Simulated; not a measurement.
CuI:

```
I Cu
1.0
     4.31000    0.00000    0.00000
    -2.15500    3.73257    0.00000
     0.00000    0.00000    7.09000
I Cu
2 2
Direct
  0.66667 0.33333 0.88500
  0.33333 0.66667 0.38500
  0.66667 0.33333 0.50000
  0.33333 0.66667 0.00000
```

Measurements of this composition are mostly on another form, of space group No. 216.

Base run:

```yaml
Program: an electronic-structure code
Functional: PBEsol
Potentials_or_basis: all-electron LAPW, scalar-relativistic
Cutoff: 263 eV (chosen from the basis error)
Basis_error_allowed: 0.002 eV/atom
k_mesh: 7 × 7 × 4
Occupations: fermi-dirac, width 0.05 eV
Spin: no spin polarisation
Hubbard_terms: Cu d U = 4 eV
```

Its results: band gap on the k mesh 1.72 eV, direct; pressure -2.5 GPa; largest force 0.154 eV/Å.

Question: After a change of settings the same cell gave: band gap on the k mesh 1.40 eV, direct; pressure -2.8 GPa; largest force 0.141 eV/Å. Which change was it?
A. hubbard terms from Cu d U = 4 eV to none
B. hubbard terms from Cu d U = 4 eV to Cu d U = 6 eV
C. k mesh from 7 × 7 × 4 to 5 × 5 × 3; hubbard terms from Cu d U = 4 eV to none
D. hubbard terms from Cu d U = 4 eV to Cu d U = 2 eV

Answer: D.

Caveats: U is the effective U less J, on atomic orbitals that reach past the spheres; spin-orbit coupling is left out, which moves the levels of the heavy elements; the density of states is complete only up to the lowest level of the last band computed.

Cost: 6 timed runs behind this (inputs of 4 atoms) took 44 to 48 s of wall time each (median 47 s), on 2 threads of Arm Neoverse V1. Of these: PBEsol band structure, 44 s. Launch command: `dft run input.yaml --threads 2 --pin off --max-ram 8192MiB --backend cpu --events-out ev --progress --plain --runs-dir out`. The hosts were shared, so the times are rough. The program was a development build.
